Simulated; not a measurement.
# LaP (Fm-3m): a series of runs

One crystal, LaP, is run at these levels: revPBE, BLYP, PBE; tasks: relaxation of cell and atoms, single point.

Everything below comes from runs of the program. Logs are shortened: lines on timing, memory, paths and dates and some standing lists are left out, and cuts for length are marked.

### Step 1. The crystal as given

It takes space group Fm-3m (No. 225, cubic). The conventional cell has a = 6.025 Å, b = 6.025 Å, c = 6.025 Å, α = 90.00°, β = 90.00°, γ = 90.00°. La (site symmetry m-3m) has 6 P at 3.01 Å as nearest neighbours. P (site symmetry m-3m) is surrounded by 6 La at 3.01 Å.

### Step 2. Relaxation of cell and atoms, revPBE

Contents of input.yaml:

```yaml
crystal:
  lattice:
    - [0.0, 3.0125, 3.0125]
    - [3.0125, 0.0, 3.0125]
    - [3.0125, 3.0125, 0.0]
  atoms:
    - { symbol: La, position: [0.0, 0.0, 0.0] }
    - { symbol: P, position: [0.5, 0.5, 0.5] }
hamiltonian:
  xc: revpbe
  pseudopotentials: { kind: paw }
kpoints:
  mp_grid: { grid: [8, 8, 8] }
scf:
  occupations: { method: fermi_dirac, width: 0.05 }
output:
  forces: true
  stress: true
relax:
  f_tol: 0.01
  max_steps: 40
  cell: { stress_tol: 0.05 }
```

Potentials or basis: built-in PAW.

The run is started by

```bash
> dft run input.yaml --threads 2 --pin off --max-ram 5632MiB --backend cpu --events-out ev --progress --plain --runs-dir out
```

Output:

```text
Warning: RAYON_NUM_THREADS=2 ignored (pool sized by the plan → 2); use --threads N
Engine: dft, x86_64-unknown-linux-gnu
Pseudopotentials: kind: paw
Pseudopotential: La, paw, valence charge 11, recommended cutoff 420 eV (normal), La.paw
Pseudopotential: P, paw, valence charge 5, recommended cutoff 420 eV (normal), P.paw
Functional definition: revPBE
  parameter kappa = 1.245
  parameter beta = 0.06672455060314922
  exchange = pbe_x(kappa = kappa, mu = beta*pi^2/3)
  correlation = pbe_c(beta = beta)
Crystal: 2 atoms, lattice volume = 54.678 Å³
Basis set: ecut = 420 eV, 1067 PW (Γ), exchange–correlation on 60×60×60 points (8 copies of the dense FFT grid, shifted against one another)
Bands: 12, of which v1, the nominal top of the filled ones, is band 8 counted from 1 (7 counted from 0)
Symmetry: 48 space group operations
Space group: Fm-3m (ITA 225), of the structure as read, at distance tolerance 3.8e-5 Å
k-points: 29 of 512
Non-local potential: La, projectors of the file, l = 0: 3, l = 1: 2, l = 2: 2, l = 3: 3
Non-local potential: P, projectors of the file, l = 0: 2, l = 1: 2, l = 2: 2
PAW form: soft (Blöchl's): semilocal exchange-correlation on the pseudo side does not see the compensation charge
PAW frozen core: La, regenerated for the run's functional, and the local potential with it (the file was generated under x = pbe(κ = 0.804, μ = 0.2195149727645171), c = pbe(β = 0.06672455060314922))
PAW frozen core: P, regenerated for the run's functional, and the local potential with it (the file was generated under x = pbe(κ = 0.804, μ = 0.2195149727645171), c = pbe(β = 0.06672455060314922))
PAW one-centre angular grid: La, 590 points (default); XC on 64 Gauss nodes
PAW one-centre angular grid: P, 110 points (default); XC on 64 Gauss nodes
Initial density: superposition of atomic densities (neutral atoms: chi_scale 0, normalization atom), corrected by the library's trained network
Initial wavefunctions: pseudopotential atomic-orbital guess
Functional: x = revpbe(κ = 1.245, μ = 0.2195149727645171), c = pbe(β = 0.06672455060314922)
SCF iter   1: F=—  HF=-7018.161510 eV  |F-HF|=—  |Δ(HF+E_count)|=         —  Δρ=1.52e-3  dr2=1.83e-3  ethr=1.77e-3  ⟨swp⟩=5.0  Hψ=1894  notcnv=0
preconditioner: auto → none  [insulator: Δε(μ)=0.120 eV  Ē_g=10.961 eV  σ=0.050 eV  W_gap=0.53  n_scr=14 (ndim 8)  ℏωp=18.8 eV  f_vac=0.000  D(μ)=0.20/eV (n_scr^D=0)  ε∞_Penn≈3.9]
SCF iter   2: F=—  HF=-7018.160706 eV  |F-HF|=—  |Δ(HF+E_count)|=   8.04e-4  Δρ=8.26e-4  dr2=4.27e-4  ethr=1.15e-5  ⟨swp⟩=2.4  Hψ=939  notcnv=0
SCF iter   3: F=—  HF=-7018.160647 eV  |F-HF|=—  |Δ(HF+E_count)|=   5.91e-5  Δρ=4.32e-4  dr2=7.67e-5  ethr=2.67e-6  ⟨swp⟩=2.0  Hψ=520  notcnv=0
SCF iter   4: F=—  HF=-7018.160672 eV  |F-HF|=—  |Δ(HF+E_count)|=   2.49e-5  Δρ=1.13e-4  dr2=4.81e-6  ethr=4.79e-7  ⟨swp⟩=2.4  Hψ=513  notcnv=0
SCF iter   5: F=—  HF=-7018.160673 eV  |F-HF|=—  |Δ(HF+E_count)|=   8.09e-7  Δρ=2.83e-5  dr2=3.33e-7  ethr=3.01e-8  ⟨swp⟩=2.7  Hψ=593  notcnv=0
SCF iter   6: F=-7018.160673 eV  HF=-7018.160673 eV  |F-HF|=4.21e-9  |Δ(HF+E_count)|=   1.33e-8  Δρ=9.06e-6  dr2=2.12e-8  ethr=6.25e-10  ⟨swp⟩=4.9  Hψ=1256  notcnv=0
SCF 1 converged in 6 iterations: F = -7018.160673 eV  dr2 = 2.12e-8
relax step   1: F+E_penalty+E_count = -7018.16067282 eV  Δ(F+E_penalty+E_count) = +0.000e0 eV  max|allowed force component| = 1.594e-30 eV/Å  Δτ_max = 0.0000 Å  P = +2.298 GPa  Ω = 54.678 Å³  (6 SCF iters, dr2 threshold 1.00e-7 eV, accepted)
Crystal: 2 atoms, lattice volume = 58.255 Å³
Basis set: ecut = 420 eV, 1139 PW (Γ), exchange–correlation on 60×60×60 points (8 copies of the dense FFT grid, shifted against one another)
Initial density: handed on by an earlier stage of this run
Initial wavefunctions: those handed on with the density
iter 1 solved again at ethr=7.19e-6 eV; its pass at ethr=3.10e-3 eV (dr2=1.15e-3 eV) is discarded
SCF iter   1: F=—  HF=-7018.160368 eV  |F-HF|=—  |Δ(HF+E_count)|=         —  Δρ=1.44e-3  dr2=1.06e-3  ethr=7.19e-6  ⟨swp⟩=2.0  Hψ=3918  notcnv=0
preconditioner: auto → Kerker (q_TF=auto, 2.200 Å⁻¹)  [metal: Δε(μ)=0.038 eV  Ē_g=10.809 eV  σ=0.050 eV  W_gap=0.19  n_scr=14 (ndim 8)  ℏωp=18.2 eV  f_vac=0.000  D(μ)=0.14/eV (n_scr^D=0)]
SCF iter   2: F=—  HF=-7018.160316 eV  |F-HF|=—  |Δ(HF+E_count)|=   5.21e-5  Δρ=9.11e-4  dr2=4.74e-4  ethr=6.61e-6  ⟨swp⟩=1.0  Hψ=348  notcnv=0
SCF iter   3: F=—  HF=-7018.160401 eV  |F-HF|=—  |Δ(HF+E_count)|=   8.45e-5  Δρ=2.05e-4  dr2=4.75e-5  ethr=2.97e-6  ⟨swp⟩=2.5  Hψ=460  notcnv=0
SCF iter   4: F=—  HF=-7018.160422 eV  |F-HF|=—  |Δ(HF+E_count)|=   2.11e-5  Δρ=4.21e-5  dr2=1.11e-6  ethr=2.97e-7  ⟨swp⟩=2.8  Hψ=565  notcnv=0
SCF iter   5: F=-7018.160423 eV  HF=-7018.160423 eV  |F-HF|=1.52e-7  |Δ(HF+E_count)|=   9.40e-7  Δρ=1.32e-5  dr2=1.34e-7  ethr=1.25e-9  ⟨swp⟩=5.3  Hψ=1379  notcnv=0
SCF 2 converged in 5 iterations: F = -7018.160423 eV  dr2 = 1.34e-7
relax step   2: F+E_penalty+E_count = -7018.16042304 eV  Δ(F+E_penalty+E_count) = +2.498e-4 eV  max|allowed force component| = 4.273e-31 eV/Å  Δτ_max = 0.0000 Å  P = -2.079 GPa  Ω = 58.255 Å³  energy of the carried Pulay correction = -1.522e-4 eV  (5 SCF iters, dr2 threshold 2.00e-7 eV, rejected (line search))
Crystal: 2 atoms, lattice volume = 56.403 Å³
iter 1 solved again at ethr=1.59e-6 eV; its pass at ethr=3.10e-3 eV (dr2=2.54e-4 eV) is discarded
SCF iter   1: F=—  HF=-7018.172755 eV  |F-HF|=—  |Δ(HF+E_count)|=         —  Δρ=7.24e-4  dr2=2.56e-4  ethr=1.59e-6  ⟨swp⟩=2.7  Hψ=3763  notcnv=0
preconditioner: auto → Kerker (q_TF=auto, 2.212 Å⁻¹)  [metal: Δε(μ)=0.058 eV  Ē_g=10.877 eV  σ=0.050 eV  W_gap=0.28  n_scr=14 (ndim 8)  ℏωp=18.5 eV  f_vac=0.000  D(μ)=0.18/eV (n_scr^D=0)]
SCF iter   2: F=—  HF=-7018.172737 eV  |F-HF|=—  |Δ(HF+E_count)|=   1.75e-5  Δρ=4.59e-4  dr2=1.15e-4  ethr=1.59e-6  ⟨swp⟩=1.0  Hψ=348  notcnv=0
SCF iter   3: F=—  HF=-7018.172751 eV  |F-HF|=—  |Δ(HF+E_count)|=   1.35e-5  Δρ=9.70e-5  dr2=9.82e-6  ethr=7.20e-7  ⟨swp⟩=2.6  Hψ=477  notcnv=0
SCF iter   4: F=—  HF=-7018.172751 eV  |F-HF|=—  |Δ(HF+E_count)|=   1.64e-7  Δρ=1.98e-5  dr2=3.57e-7  ethr=6.13e-8  ⟨swp⟩=2.9  Hψ=579  notcnv=0
SCF iter   5: F=—  HF=-7018.172750 eV  |F-HF|=—  |Δ(HF+E_count)|=   1.00e-6  Δρ=6.73e-6  dr2=2.25e-8  ethr=2.23e-9  ⟨swp⟩=2.1  Hψ=494  notcnv=0
SCF iter   6: F=—  HF=-7018.172750 eV  |F-HF|=—  |Δ(HF+E_count)|=   4.07e-8  Δρ=1.63e-6  dr2=1.50e-9  ethr=1.41e-10  ⟨swp⟩=2.3  Hψ=577  notcnv=0
SCF iter   7: F=—  HF=-7018.172750 eV  |F-HF|=—  |Δ(HF+E_count)|=   2.59e-9  Δρ=3.97e-7  dr2=9.94e-11  ethr=9.39e-12  ⟨swp⟩=2.0  Hψ=470  notcnv=0
SCF iter   8: F=-7018.172750 eV  HF=-7018.172750 eV  |F-HF|=5.46e-12  |Δ(HF+E_count)|=  1.11e-10  Δρ=5.33e-8  dr2=8.69e-13  ethr=1.00e-12  ⟨swp⟩=6.2  Hψ=1566  notcnv=0
SCF 3 converged in 8 iterations: F = -7018.172750 eV  dr2 = 8.69e-13
relax step   3: F+E_penalty+E_count = -7018.17275022 eV  Δ(F+E_penalty+E_count) = -1.208e-2 eV  max|allowed force component| = 6.903e-31 eV/Å  Δτ_max = 0.0000 Å  P = +0.016 GPa  Ω = 56.403 Å³  energy of the carried Pulay correction = -7.462e-5 eV  (8 SCF iters, accepted)
Initial wavefunctions: pseudopotential atomic-orbital guess (no wavefunctions were taken with the density)
iter 1 solved again at ethr=1.10e-7 eV; its pass at ethr=3.10e-3 eV (dr2=1.77e-5 eV) is discarded
SCF iter   1: F=—  HF=-7018.172844 eV  |F-HF|=—  |Δ(HF+E_count)|=         —  Δρ=1.29e-5  dr2=9.39e-9  ethr=1.10e-7  ⟨swp⟩=3.4  Hψ=3053  notcnv=0
preconditioner: auto → Kerker (q_TF=auto, 2.212 Å⁻¹)  [metal: Δε(μ)=0.051 eV  Ē_g=10.876 eV  σ=0.050 eV  W_gap=0.25  n_scr=14 (ndim 8)  ℏωp=18.5 eV  f_vac=0.000  D(μ)=0.18/eV (n_scr^D=0)]
SCF iter   2: F=—  HF=-7018.172840 eV  |F-HF|=—  |Δ(HF+E_count)|=   4.22e-6  Δρ=7.03e-6  dr2=3.14e-9  ethr=5.87e-11  ⟨swp⟩=2.8  Hψ=667  notcnv=0
SCF iter   3: F=-7018.172840 eV  HF=-7018.172840 eV  |F-HF|=7.73e-11  |Δ(HF+E_count)|=   4.74e-8  Δρ=3.67e-7  dr2=1.44e-11  ethr=1.00e-12  ⟨swp⟩=5.7  Hψ=2038  notcnv=0
SCF 4 converged in 3 iterations: F = -7018.172840 eV  dr2 = 1.44e-11
relax step   4: F+E_penalty+E_count = -7018.17284012 eV  Δ(F+E_penalty+E_count) = -8.990e-5 eV  max|allowed force component| = 1.541e-30 eV/Å  Δτ_max = 0.0000 Å  P = +0.020 GPa  Ω = 56.403 Å³  stress off target by 1.98e-2 GPa  SCF on the basis re-selected at this cell (its energy is not comparable with the rows above)  (3 SCF iters)
basis re-selected at this cell: Δ(F+E_penalty+E_count) = -8.990e-5 eV, ΔP = +0.003 GPa vs the last step (what re-selecting the basis moved, of the pressure what is left beyond the Pulay correction that the steps carried, after the strain that the cell walked since its last selection, with what the two solves' SCF thresholds leave and, on support functions, any second-order correction that the steps lacked; it is no measure of the basis error at this ecutwfc). This SCF's stress stands 1.98e-2 GPa from its target on what of the cell is left free (relax.cell.stress_tol is 5.00e-2 GPa) and its largest allowed force component is 1.54e-30 eV/Å (relax.f_tol is 1.00e-2 eV/Å): within both
SCF converged after 3 iterations
Free energy (F): -7018.172840 eV
Harris-Foulkes:  -7018.172840 eV  (|F-HF|=7.73e-11)
Internal energy: -7018.171269 eV  (E = F + TS)
E sigma→0 (E₀):  -7018.172054 eV
Entropy (-TS):   -0.001571 eV (-0.786 meV/atom)
Fermi energy:    8.748120 eV
--- Per-component energies (eV) ---
  E_band       = -42.877844
  E_kinetic    = 260.427508
  E_local      = -402.642349  (includes V_loc(G=0)·N_el)
  E_nonlocal   = 128.765713
  E_hartree    = 124.669056
  E_xc         = -200.959987
  E_vxc        = -207.993850  (∫ρ·V_xc dr)
  E_paw        = -5994.923511  (= ΣΔE_a)
  E_vpaw       = -70.772987  (= ΣTr[D̂ρ^β])
  E_aug_tail   = 0.000003  (compensation charges beyond the density's cutoff)
  E_ewald      = -933.444450
  E_core_change = -0.063253  (= ΣΔE_core)
  E_smearing   = -0.001571  (= −TS)
  E_closure    = 0.000000  (closes the sum)
  Σ components = -7018.172840   (vs F -7018.172840, Δ=0.00e0)
--- Forces (eV/Å), atoms counted from 1 ---
  atom   1  La     0.00000000    -0.00000000     0.00000000
  atom   2  P      0.00000000    -0.00000000    -0.00000000
  max |Σ_I F_I| component: 3.49e-30 eV/Å
--- Stress (GPa, compression-positive) ---
        0.019824      -0.000000      -0.000000
       -0.000000       0.019824       0.000000
        0.000000      -0.000000       0.019824
  P = ⅓ Tr σ = 0.0198 GPa (0.198 kbar)
--- Relaxed structure (3 steps of the walk, 2 accepted, 1 SCFs on fresh bases) ---
  F+E_penalty+E_count = -7018.17284012 eV   max|allowed force component| = 1.541e-30 eV/Å   (the final SCF, on the basis selected at the relaxed cell)
  cell:  # Å, volume = 56.4029 Å³
    - [-2.038148813158237e-34, 3.0438530914070583, 3.0438530914070583]
    - [3.0438530914070583, -2.0381488131582358e-34, 3.0438530914070583]
    - [3.0438530914070583, 3.0438530914070583, -6.114446439474707e-34]
  atoms:
    - { symbol: La, position: [2.063610949471183e-48, -1.911156154665924e-48, -2.1771757238751005e-48] }
    - { symbol: P, position: [0.5, 0.5, 0.5] }
```

It took 3.6 s on 2 threads of Intel Xeon Platinum 8259CL at 2.50GHz (Skylake/Cascade Lake), shared host; peak memory 0.41 GiB.

Results:

| Property | Result |
| --- | --- |
| Free energy | -7018.1728 eV |
| Relaxed volume | 28.20 Å³/atom |
| Relaxed cell | a = 4.305 Å, b = 4.305 Å, c = 4.305 Å, α = 60.00°, β = 60.00°, γ = 60.00° |
| Space group after relaxing (to 0.05 Å) | Fm-3m (No. 225) |
| Energy gained by relaxing | 6.1 meV/atom |
| Ionic steps | 3 |
| Pressure after relaxing | 0.0 GPa |

Step by step:
```
step  energy change (eV)  largest force (eV/Å)  volume (Å³)
   1              0.0000                0.0000        54.68
   2             -0.0121                0.0000        56.40
   3             -0.0122                0.0000        56.40
```

Final structure:
```yaml
crystal:
  lattice:
    - [0.00000, 3.04385, 3.04385]
    - [3.04385, 0.00000, 3.04385]
    - [3.04385, 3.04385, 0.00000]
  atoms:
    - { symbol: La, position: [0.00000, 0.00000, 0.00000] }
    - { symbol: P, position: [0.50000, 0.50000, 0.50000] }
```

Caveat: the plane-wave basis is chosen anew once the cell has moved, so the energies of steps on either side of that aren't comparable; the PAW data sets come from PBE, with cores solved anew for the run's functional, which leaves a small shift of forces and pressure. Zero-point motion and thermal expansion aren't in these numbers.

(Part 1 of 2 ends here.)
